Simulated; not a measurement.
One atom moved over a plane in TaSnO3

All numbers below come from DFT PBEsol, scalar-relativistic, plane waves, PAW. The runs took a 420 eV cutoff, a Γ-centred 12×12×12 mesh and Gaussian smearing (0.15 eV). Spin–orbit coupling is left out, which can shift energies with elements as heavy as these. No spin polarisation. Energies are free energies at this smearing, counted from the undisturbed cell; pressure is positive in compression.

The starting cell (as given, not relaxed at this level; it stands at 29.0 GPa, and it needn't be the usual structure):

```
Ta Sn O
1.0
     3.88000    0.00000    0.00000
     0.00000    3.88000    0.00000
     0.00000    0.00000    3.88000
Ta Sn O
1 1 3
Direct
  0.50000 0.50000 0.50000
  0.00000 0.00000 0.00000
  0.00000 0.50000 0.50000
  0.50000 0.00000 0.50000
  0.50000 0.50000 0.00000
```

Atom 3 (O) is moved by p along (1.000, 0.000, 0.000) and q along (0.000, 0.000, 1.000) (Å), all else fixed. Points are written (p, q). At 29 GPa the given cell is far from its own equilibrium, so these figures belong to a strongly strained crystal.

Energy above the undisturbed cell in eV/cell (a dash: not computed):

```csv
p \ q,-0.450,-0.225,0.000,0.225,0.450
-0.450,3.56,4.08,4.32,4.08,3.56
-0.225,?,–,0.84,–,?
0.000,?,0.08,0.00,0.08,?
0.225,?,–,0.84,–,?
0.450,3.56,4.08,4.32,4.08,3.56
```

**Question.** Fill in the withheld energies.

**Answer.** (-0.225, -0.450): 0.90; (-0.225, 0.450): 0.90; (0.000, -0.450): 0.24; (0.000, 0.450): 0.24; (0.225, -0.450): 0.90; (0.225, 0.450): 0.90.

Many cubic perovskites lower their energy by tilts or polar distortions; a scan of this one displacement doesn't rule them out.

Cost: 8 runs of about 7.9 core-minutes in all, on Arm Neoverse V2 (shared hosts).